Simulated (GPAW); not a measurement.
# AgI (F-43m) in GPAW: further runs

Runs on AgI. Level: PBE+U. Tasks: density of states.

All numbers are computed with GPAW 26.7.0; they aren't measurements. Logs are shortened: lines on timing, memory, paths and dates and some standing lists are left out, and cuts for length are marked. The log counts tension as positive stress, the text compression.

### 1 The crystal as given

It takes space group F-43m (No. 216, cubic). The conventional cell has a = 6.473 Å, b = 6.473 Å, c = 6.473 Å, α = 90.00°, β = 90.00°, γ = 90.00°. I (site symmetry -43m) is surrounded by 4 Ag at 2.80 Å. Ag (site symmetry -43m) has 4 I at 2.80 Å as nearest neighbours.

Measurements of this composition are mostly on another form, of space group No. 229.

### 2 Density of states, PBE+U

File run.py:

```python
import numpy as np
from ase.dft.bandgap import bandgap
from ase.io import read, write
from ase.units import Bohr, GPa
from gpaw import GPAW, PW
from gpaw.elf import elf_from_dft_calculation

atoms = read('AgI.xyz')

calc = GPAW(mode=PW(600),
            xc='PBE',
            kpts={'size': (7, 7, 7), 'gamma': True},
            occupations={'name': 'fermi-dirac', 'width': 0.05},
            setups={'Ag': ':d,3.0'},
            nbands=23,
            convergence={'density': 1e-05, 'energy': 1e-05},
            maxiter=150,
            txt='gpaw.txt')
atoms.calc = calc
energy = atoms.get_potential_energy()
forces = atoms.get_forces()
stress = atoms.get_stress()
calc.write('gs.gpw')
write('result.traj', atoms)
print(f'Energy: {energy:.6f} eV')
print('Forces (eV/A):')
print(forces.round(4))
print('Stress (GPa):', (stress / GPa).round(3))
print('Fermi level:', round(calc.get_fermi_level(), 4), 'eV')
print(f'Gap: {bandgap(calc)[0]:.4f} eV, direct: {bandgap(calc, direct=True)[0]:.4f} eV')

# fields on the real-space grid
write('density.cube', atoms, data=calc.get_pseudo_density() * Bohr**3)
write('potential.cube', atoms, data=calc.get_electrostatic_potential())
write('elf.cube', atoms, data=elf_from_dft_calculation(calc).data)

dense = calc.fixed_density(kpts={'size': (10, 10, 10), 'gamma': True}, update_fermi_level=True,
                           nbands=37, convergence={'bands': 'CBM+6.0', 'eigenstates': 1e-6}, txt='dos.txt')
ef = dense.get_fermi_level()
dos = dense.dos(shift_fermi_level=False)
energies = np.linspace(ef - 14, ef + 6, 401)
spins = [None]
columns = [energies] + [dos.raw_dos(energies, spin=s, width=0.2) for s in spins]
for symbol, l in [('Ag', 0), ('Ag', 1), ('Ag', 2), ('I', 0), ('I', 1), ('I', 2)]:
    for s in spins:
        columns.append(sum(dos.raw_pdos(energies, a=a.index, l=l, spin=s, width=0.2)
                           for a in atoms if a.symbol == symbol))
np.savetxt('dos.dat', np.array(columns).T, fmt='%.4f')
print('Fermi level on the dense mesh:', round(ef, 4), 'eV')
```

File AgI.xyz:

```xyz
2
Lattice="0.0000000000 3.2365000000 3.2365000000 3.2365000000 0.0000000000 3.2365000000 3.2365000000 3.2365000000 0.0000000000" Properties=species:S:1:pos:R:3 pbc="T T T"
I      4.8547500000      4.8547500000      4.8547500000
Ag     0.0000000000      0.0000000000      0.0000000000
```

Potentials or basis: GPAW PAW data sets (gpaw-data 1.2.1), pw.

The run is started by

```bash
$ OMP_NUM_THREADS=1 python run.py
```

gpaw.txt:

```text
__  _  _
 | _ |_)|_||  |
 |__||  | ||/\| - 26.7.0

Input parameters:
  mode=PW(ecut=600.0),
  convergence={'density': 1e-05, 'energy': 1e-05},
  kpts=MonkhorstPack(size=(7, 7, 7), gamma=True),
  maxiter=150,
  nbands=23,
  occupations=Occupations(name='fermi-dirac', width=0.05),
  setups={'Ag': ':d,3.0'},
  xc=XC(name='PBE')

Diagonalizing LCAO Hamiltonian
Converting LCAO to pw mode

                      I

       Ag

Atoms  # Å, Bohr magnetons
|   | symbol |        x |        y |        z |    initial magnetic moments |
|---|--------|----------|----------|----------|-----------------------------|
| 0 |      I | 4.854750 | 4.854750 | 4.854750 | ( 0.0000,  0.0000,  0.0000) |
| 1 |     Ag | 0.000000 | 0.000000 | 0.000000 | ( 0.0000,  0.0000,  0.0000) |

Unit cell  # Å
| periodic |        x |        y |        z |  lengths |    angles |
|----------|----------|----------|----------|----------|-----------|
|      yes | 0.000000 | 3.236500 | 3.236500 | 4.577102 | 60.000000 |
|      yes | 3.236500 | 0.000000 | 3.236500 | 4.577102 | 60.000000 |
|      yes | 3.236500 | 3.236500 | 0.000000 | 4.577102 | 60.000000 |

Number of symmetries: 24
Symmetry operations  # r_c * U_cc + t_c -> r_c
|    | kind |            matrix            |
|----|------|------------------------------|
|  0 |  E   |  1, 0, 0,  0, 1, 0,  0, 0, 1 |
|  1 |  σ   |  1, 0, 0,  0, 0, 1,  0, 1, 0 |
|  2 |  σ   |  1, 0,-1,  0, 1,-1,  0, 0,-1 |
|  3 |  C3  |  1, 0,-1,  0, 0,-1,  0, 1,-1 |
|  4 |  C3  |  1,-1, 0,  0,-1, 1,  0,-1, 0 |
|  5 |  σ   |  1,-1, 0,  0,-1, 0,  0,-1, 1 |
|  6 |  σ   |  0, 1, 0,  1, 0, 0,  0, 0, 1 |
|  7 |  C3  |  0, 1, 0,  0, 0, 1,  1, 0, 0 |
|  8 |  C2  |  0, 1,-1,  1, 0,-1,  0, 0,-1 |
|  9 |  S4  |  0, 1,-1,  0, 0,-1,  1, 0,-1 |
| 10 |  C3  |  0, 0, 1,  1, 0, 0,  0, 1, 0 |
| 11 |  σ   |  0, 0, 1,  0, 1, 0,  1, 0, 0 |
| 12 |  S4  |  0, 0,-1,  1, 0,-1,  0, 1,-1 |
| 13 |  C3  |  0, 0,-1,  0, 1,-1,  1, 0,-1 |
| 14 |  S4  |  0,-1, 1,  1,-1, 0,  0,-1, 0 |
| 15 |  C2  |  0,-1, 1,  0,-1, 0,  1,-1, 0 |
| 16 |  C3  |  0,-1, 0,  1,-1, 0,  0,-1, 1 |
| 17 |  S4  |  0,-1, 0,  0,-1, 1,  1,-1, 0 |
| 18 |  S4  | -1, 1, 0, -1, 0, 1, -1, 0, 0 |
| 19 |  C3  | -1, 1, 0, -1, 0, 0, -1, 0, 1 |
| 20 |  C3  | -1, 0, 1, -1, 1, 0, -1, 0, 0 |
| 21 |  S4  | -1, 0, 1, -1, 0, 0, -1, 1, 0 |
| 22 |  σ   | -1, 0, 0, -1, 1, 0, -1, 0, 1 |
| 23 |  C2  | -1, 0, 0, -1, 0, 1, -1, 1, 0 |

BZ-sampling:
  Number of BZ points: 343
  Number of IBZ points: 20

  Monkhorst-Pack size: [7, 7, 7]
  Monkhorst-Pack shift: [0, 0, 0]

K-points  # in reciprocal-cell coordinates
|     |                                coordinates |     weight |
|-----|--------------------------------------------|------------|
|   0 | (  0.00000000,   0.00000000,   0.00000000) | 0.00291545 |
|   1 | (  0.14285714,   0.14285714,   0.00000000) | 0.01749271 |
|   2 | (  0.14285714,   0.14285714,   0.14285714) | 0.02332362 |
|   3 | (  0.28571429,   0.14285714,   0.14285714) | 0.03498542 |
|   4 | (  0.28571429,   0.28571429,   0.00000000) | 0.01749271 |
|   5 | (  0.28571429,   0.28571429,   0.14285714) | 0.06997085 |
|   6 | (  0.28571429,   0.28571429,   0.28571429) | 0.02332362 |
|   7 | (  0.42857143,  -0.28571429,  -0.28571429) | 0.03498542 |
|   8 | (  0.42857143,   0.28571429,  -0.42857143) | 0.13994169 |
|   9 | (  0.42857143,   0.28571429,  -0.28571429) | 0.06997085 |
| ... |                                            |            |
|  19 | (  0.42857143,   0.42857143,   0.42857143) | 0.02332362 |

Plane wave coefficients: 2281
Cutoff: 600.0 eV

Spin-components: 1 (collinear spins)
Bands:           23
Projectors:      11
Spin-degeneracy: 2
Datatype:        complex128

Parallelization:
  kpt:    1
  domain: 1
  band:   1

Density:
  Valence electrons: 24.0
  Components: 1
  Grid points: [27 27 27]
  Charge: 0.0  # |e|

Potential:
  Grid points: [27 27 27]

species:
  I:
    name:    Iodine
    Z:       53.0
    valence: 7
    core:    46
    charge:  0.0  # [|e|]
    compensation charges:
      type: gauss
      rc: 0.37  # [Å]
      lmax: 2
    cutoffs:
      filter: 2.06  # [Å]
      core: 2.90  # [Å]
    projectors
    | kind |    occ | energy [eV] | rcut [Å] |
    |------|--------|-------------|----------|
    |   5s |  2.000 |     -17.382 |    1.164 |
    |   5p |  5.000 |      -7.088 |    1.164 |
    |    s |        |       9.829 |    1.164 |
    |    p |        |      20.123 |    1.164 |
    |    d |        |       0.000 |    1.164 |

    Using partial waves for I as LCAO basis

  Ag:
    name:    Silver
    Z:       47.0
    valence: 17
    core:    30
    charge:  0.0  # [|e|]
    Hubbard: {U: 3.0,  # eV
              l: 2,
              scale: True}
    compensation charges:
      type: gauss
      rc: 0.40  # [Å]
      lmax: 2
    cutoffs:
      filter: 2.35  # [Å]
      core: 2.19  # [Å]
    projectors
    | kind |    occ | energy [eV] | rcut [Å] |
    |------|--------|-------------|----------|
    |   5s |  1.000 |      -4.401 |    1.286 |
    |   4p |  6.000 |     -58.577 |    1.328 |
    |   5p |  0.000 |      -0.738 |    1.328 |
    |   4d | 10.000 |      -7.446 |    1.180 |
    |    s |        |      22.811 |    1.286 |
    |    d |        |      19.766 |    1.180 |

    Using partial waves for Ag as LCAO basis

Reference energy: -338138.622020  # eV

eigensolver:
  PPCG
  Converge bands: occupied
  niter=2

density mixing:
  MSR1-Mixer
  Pratt-step length: 0.05
  Maximum mixing coefficient: 0.75
  Old densities: 10
  SVD Regularization: 0.005
  Good broyden scale: 1.0
  Trust region scale: 1.0
  Backstep threshold: 4.0
  History deletion threshold: 6.0
  Fourier metric: weight=20.0, sigma=0.015

occupation numbers:
  Fermi-Dirac:
    width: 0.0500  # eV

poisson solver:
  ecut: 4800.0  # eV

xc functional:
  name: PBE with 2 nearest neighbor stencil

convergence criteria:
[... 6 lines left out ...]
|iter     | |      energy | eigst |  dens |
|---------|-|-------------|-------|-------|
|iter:   1| |   -4.807854 | -0.66 |       |
|iter:   2| |   -4.808102 | -2.89 | -1.71 |
|iter:   3| |   -4.804641 | -2.85 | -1.73 |
|iter:   4| |   -4.804279 | -4.13 | -2.31 |
|iter:   5| |   -4.804183 | -4.79 | -2.65 |
|iter:   6| |   -4.804184c| -5.94 | -3.09 |
|iter:   7| |   -4.804186c| -6.76 | -3.61 |
|iter:   8| |   -4.804186c| -7.89c| -4.79 |
|iter:   9| |   -4.804186c| -8.28c| -5.22c|

Converged in 9 steps
Energy contributions relative to reference atoms: (reference = -338138.622020)

Energy contributions:
  Kinetic:          27.037550
  Coulomb:         -24.632492
  Zero:             -0.096262
  External:          0.000000
  Xc:               -7.112982
  Entropy:          -0.000000
  Spinorbit:         0.000000
  ----------------------------
  Free energy:      -4.804186
  Extrapolated:     -4.804186

dipole moment: (-14.910903, -14.910903, -14.910903)  # |e|*Ang

Fermi level: 3.750
Eigenvalues  # (at kpt = [0.000, 0.000, 0.000])
| band index |      eig [eV] | occ [0-2] |
|------------|---------------|-----------|
|          0 |       -50.142 |     2.000 |
|        ... |               |           |
|          4 |        -1.749 |     2.000 |
|          5 |        -1.749 |     2.000 |
|          6 |        -1.749 |     2.000 |
|          7 |        -0.819 |     2.000 |
|          8 |        -0.819 |     2.000 |
|          9 |         2.850 |     2.000 |
[... 8 lines left out ...]
|         18 |        13.217 |     0.000 |
|         19 |        14.370 |     0.000 |
|        ... |               |           |
|         22 |        16.600 |     0.000 |

Gap: 1.739 eV
Transition (v -> c):
  (s=0, k=0, n=11, [0.00, 0.00, 0.00]) -> (s=0, k=0, n=12, [0.00, 0.00, 0.00])
No difference between direct/indirect transitions

Forces  # eV/Ang
|        x |        y |       z |
|----------|----------|---------|
|  0.00000 |  0.00000 | 0.00000 |  # I    0
| -0.00000 | -0.00000 | 0.00000 |  # Ag   1

Stress tensor  # eV/Ang^3
|         x |         y |         z |
|-----------|-----------|-----------|
| -0.019934 | -0.000000 | -0.000000 |
| -0.000000 | -0.019934 |  0.000000 |
| -0.000000 |  0.000000 | -0.019934 |

# Writing to gs.gpw (mode='')
```

It took 63 s on 1 thread of Arm Neoverse V1, shared host; peak memory 0.29 GiB.

Results:

```
Free energy            : -4.8042 eV
Pressure               : 3.2 GPa
Band gap on the k mesh : 1.74 eV, direct
```

Levels at points of the mesh, in eV from the valence-band top:
```csv
k point,band 9,band 10,band 11,band 12,band 13,band 14,band 15,band 16
"(0.00, 0.00, 0.00)",-3.67,0.00,0.00,0.00,1.74,6.13,6.13,6.13
```

States per cell in windows of 1 eV (zero at the valence-band top; states under -8 eV left out):
```tsv
from (eV)	total
-8.0	0.00
-7.0	0.00
-6.0	0.00
-5.0	5.46
-4.0	5.32
-3.0	1.15
-2.0	2.56
-1.0	1.48
0.0	0.02
1.0	0.00
2.0	0.12
3.0	0.78
4.0	1.46
5.0	1.39
```

Caveat: spin-orbit coupling is left out, which moves the levels of the heavy elements.

### 3 Density of states, PBE+U

run.py: that of step 2 with these lines changed.

```diff
@@ -13,3 +13,3 @@
             occupations={'name': 'fermi-dirac', 'width': 0.05},
-            setups={'Ag': ':d,3.0'},
+            setups={'Ag': ':d,4.0'},
             nbands=23,
```

AgI.xyz is that of step 2.

Potentials or basis: GPAW PAW data sets (gpaw-data 1.2.1), pw.

The run is started by

```bash
$ OMP_NUM_THREADS=1 python run.py
```

Run time: 62 s. Hardware: 1 thread of Arm Neoverse V1, shared host; peak memory 0.29 GiB.

The run converged. Its results:

```yaml
Free_energy: -4.8252 eV
Pressure: 3.4 GPa
Band_gap_on_the_k_mesh: 1.86 eV, direct
```

Levels at points of the mesh, in eV from the valence-band top:
```csv
k point,band 9,band 10,band 11,band 12,band 13,band 14,band 15,band 16
"(0.00, 0.00, 0.00)",-3.89,0.00,0.00,0.00,1.86,6.24,6.24,6.24
```

States per cell in windows of 1 eV (zero at the valence-band top; states under -8 eV left out):
| from (eV) | total |
| --- | --- |
| -8.0 | 0.00 |
| -7.0 | 0.00 |
| -6.0 | 0.02 |
| -5.0 | 6.46 |
| -4.0 | 4.35 |
| -3.0 | 1.07 |
| -2.0 | 2.53 |
| -1.0 | 1.55 |
| 0.0 | 0.02 |
| 1.0 | 0.00 |
| 2.0 | 0.09 |
| 3.0 | 0.62 |
| 4.0 | 1.52 |
| 5.0 | 1.39 |

Caveat: spin-orbit coupling is left out, which moves the levels of the heavy elements.

### 4 Density of states, PBE+U

run.py: that of step 3 with these lines changed.

```diff
@@ -3,7 +3,6 @@
 from ase.io import read, write
-from ase.units import Bohr, GPa
+from ase.units import GPa
 from gpaw import GPAW, PW
-from gpaw.elf import elf_from_dft_calculation
 
-atoms = read('AgI.xyz')
+atoms = read('POSCAR')
 
@@ -13,3 +12,3 @@
             occupations={'name': 'fermi-dirac', 'width': 0.05},
-            setups={'Ag': ':d,4.0'},
+            setups={'Ag': ':d,5.0'},
             nbands=23,
@@ -31,7 +30,2 @@
 
-# fields on the real-space grid
-write('density.cube', atoms, data=calc.get_pseudo_density() * Bohr**3)
-write('potential.cube', atoms, data=calc.get_electrostatic_potential())
-write('elf.cube', atoms, data=elf_from_dft_calculation(calc).data)
-
 dense = calc.fixed_density(kpts={'size': (10, 10, 10), 'gamma': True}, update_fermi_level=True,
```

File POSCAR:

```
AgI
1.0
    0.0000000000      3.2365000000      3.2365000000
    3.2365000000      0.0000000000      3.2365000000
    3.2365000000      3.2365000000      0.0000000000
I Ag
1 1
Direct
    0.7500000000      0.7500000000      0.7500000000
    0.0000000000      0.0000000000      0.0000000000
```

The run is started by

```bash
$ OMP_NUM_THREADS=1 python run.py
```

Run time: 60 s. Hardware: 1 thread of Arm Neoverse V1, shared host; peak memory 0.29 GiB.

Results (log left out):

```
Free energy            : -4.8640 eV
Pressure               : 3.6 GPa
Band gap on the k mesh : 1.97 eV, direct
```

Levels at points of the mesh, in eV from the valence-band top:
| k point | band 8 | band 9 | band 10 | band 11 | band 12 | band 13 | band 14 | band 15 | band 16 | band 17 |
| --- | --- | --- | --- | --- | --- | --- | --- | --- | --- | --- |
| (0.00, 0.00, 0.00) | -4.14 | -4.14 | 0.00 | 0.00 | 0.00 | 1.97 | 6.36 | 6.36 | 6.36 | 9.69 |

States per cell in windows of 1 eV (zero at the valence-band top; states under -8 eV left out):
```
from (eV)  total
     -8.0   0.00
     -7.0   0.00
     -6.0   0.19
     -5.0   8.53
     -4.0   2.07
     -3.0   1.05
     -2.0   2.49
     -1.0   1.64
      0.0   0.03
      1.0   0.00
      2.0   0.06
      3.0   0.51
      4.0   1.55
      5.0   1.33
```

Caveat: spin-orbit coupling is left out, which moves the levels of the heavy elements.

### 5 Density of states, PBE+U

run.py: that of step 4 with these lines changed.

```diff
@@ -1,8 +1,16 @@
 import numpy as np
+from ase import Atoms
 from ase.dft.bandgap import bandgap
-from ase.io import read, write
-from ase.units import GPa
+from ase.io import write
+from ase.units import Bohr, GPa
 from gpaw import GPAW, PW
+from gpaw.elf import elf_from_dft_calculation
 
-atoms = read('POSCAR')
+atoms = Atoms(['I', 'Ag'],
+              cell=[[0.0, 3.2365, 3.2365],
+                    [3.2365, 0.0, 3.2365],
+                    [3.2365, 3.2365, 0.0]],
+              scaled_positions=[[0.75, 0.75, 0.75],
+                                [0.0, 0.0, 0.0]],
+              pbc=True)
 
@@ -12,3 +20,3 @@
             occupations={'name': 'fermi-dirac', 'width': 0.05},
-            setups={'Ag': ':d,5.0'},
+            setups={'Ag': ':d,6.0'},
             nbands=23,
@@ -30,2 +38,7 @@
 
+# fields on the real-space grid
+write('density.cube', atoms, data=calc.get_pseudo_density() * Bohr**3)
+write('potential.cube', atoms, data=calc.get_electrostatic_potential())
+write('elf.cube', atoms, data=elf_from_dft_calculation(calc).data)
+
 dense = calc.fixed_density(kpts={'size': (10, 10, 10), 'gamma': True}, update_fermi_level=True,
```

The run is started by

```bash
$ OMP_NUM_THREADS=1 python run.py
```

It took 62 s on 1 thread of Arm Neoverse V1, shared host; peak memory 0.29 GiB.

The run converged. Its results:

```yaml
Free_energy: -4.9201 eV
Pressure: 3.8 GPa
Band_gap_on_the_k_mesh: 2.08 eV, direct
```

Levels at points of the mesh, in eV from the valence-band top:
```csv
k point,band 8,band 9,band 10,band 11,band 12,band 13,band 14,band 15,band 16,band 17
"(0.00, 0.00, 0.00)",-4.39,-4.39,0.00,0.00,0.00,2.08,6.46,6.46,6.46,9.79
```

States per cell in windows of 0.5 eV (zero at the valence-band top; states under -8 eV left out):
```
from (eV)  total
     -8.0   0.00
     -7.5   0.00
     -7.0   0.00
     -6.5   0.00
     -6.0   0.00
     -5.5   1.68
     -5.0   4.59
     -4.5   3.66
     -4.0   0.12
     -3.5   0.74
     -3.0   0.64
     -2.5   0.42
     -2.0   1.14
     -1.5   1.35
     -1.0   1.18
     -0.5   0.44
      0.0   0.02
      0.5   0.00
      1.0   0.00
      1.5   0.00
      2.0   0.01
      2.5   0.04
      3.0   0.12
      3.5   0.35
      4.0   0.71
      4.5   0.84
      5.0   0.53
      5.5   0.76
```

Caveat: spin-orbit coupling is left out, which moves the levels of the heavy elements.

[end of part 1 of 2]
